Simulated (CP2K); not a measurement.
Runs of CP2K 2026.2 on SnS. Symmetry: Pnma, No. 62, orthorhombic system. Conventional cell: a = 11.200 Å, b = 3.987 Å, c = 4.334 Å, α = 90.00°, β = 90.00°, γ = 90.00°. Sn (site symmetry m) has 3 S at 2.63 to 2.67 Å as nearest neighbours. S (site symmetry m) has 3 Sn at 2.63 to 2.67 Å as nearest neighbours. 

```tsv
level	potentials or basis	smearing	EPS_DEFAULT	NGRIDS	points a segment of the path (NPOINTS)	bands added on the path	CUTOFF of the grids	gap on the mesh (eV)	pressure (GPa)	largest force (eV/Å)
LDA	GTH_POTENTIALS Sn GTH-PADE-q4, S GTH-PADE-q6; TZVP-MOLOPT-PBE-GTH basis	fermi-dirac 0.05 eV	1.0E-9	4	8	6	450 Ry	0.94	(a)	0.10
PBE	POTENTIAL_UZH Sn GTH-PBE-q4, S GTH-PBE-q6; TZVP-MOLOPT-PBE-GTH basis	fermi-dirac 0.1 eV	1.0E-9	4	8	2	450 Ry	(c)	3.5	0.28
PBEsol	POTENTIAL_UZH Sn GTH-PBE-q4, S GTH-PBE-q6; TZVP-MOLOPT-PBE-GTH basis	fermi-dirac 0.05 eV	1.0E-9	4	8	6	450 Ry	(b)	1.9	0.36
r2SCAN	POTENTIAL_UZH Sn GTH-SCAN-q4, S GTH-SCAN-q6; TZVP-MOLOPT-SCAN-GTH basis	fermi-dirac 0.01 eV	1.0E-9	4	10	4	675 Ry	1.11	-1.2	(d)
TB-mBJ	POTENTIAL_UZH Sn GTH-PBE-q4, S GTH-PBE-q6; TZVP-MOLOPT-PBE-GTH basis	fermi-dirac 0.0259 eV	1.0E-10	5	6	4	675 Ry	1.12	-	-
```

Alike in all rows: task band structure; no spin polarisation; cell as given; k mesh 3 × 7 × 6.

Fill in the values left out.

(a) -2.2; (b) 0.87; (c) 0.97; (d) 0.26.

Caveats: spin-orbit coupling is left out, which moves the levels of the heavy elements; the mesh misses the band edges, which the band path finds closer together; the basis of atomic orbitals isn't converged, which shifts pressures, moduli and gaps; the potentials were made for another functional, which shifts forces and pressure (some runs); this is a model potential without an energy functional, so only levels have meaning (some runs).

A k mesh can miss the band edges, and the runs leave out spin-orbit coupling on Sn.

Wall times with 8 atoms in the input: LDA band structure, 27 s; PBEsol band structure, 30 s; PBE band structure, 31 s; r2SCAN band structure, 52 s; TB-mBJ band structure, 1.7 min. They ran on 3 MPI ranks of Intel Xeon Platinum 8488C (Sapphire Rapids). Launch command: `OMP_NUM_THREADS=1 mpirun -n 3 cp2k.psmp -i sns_bands.inp -o sns_bands.out`. Each time covers all that its run computed. The hosts were shared with other jobs, which can slow a run.
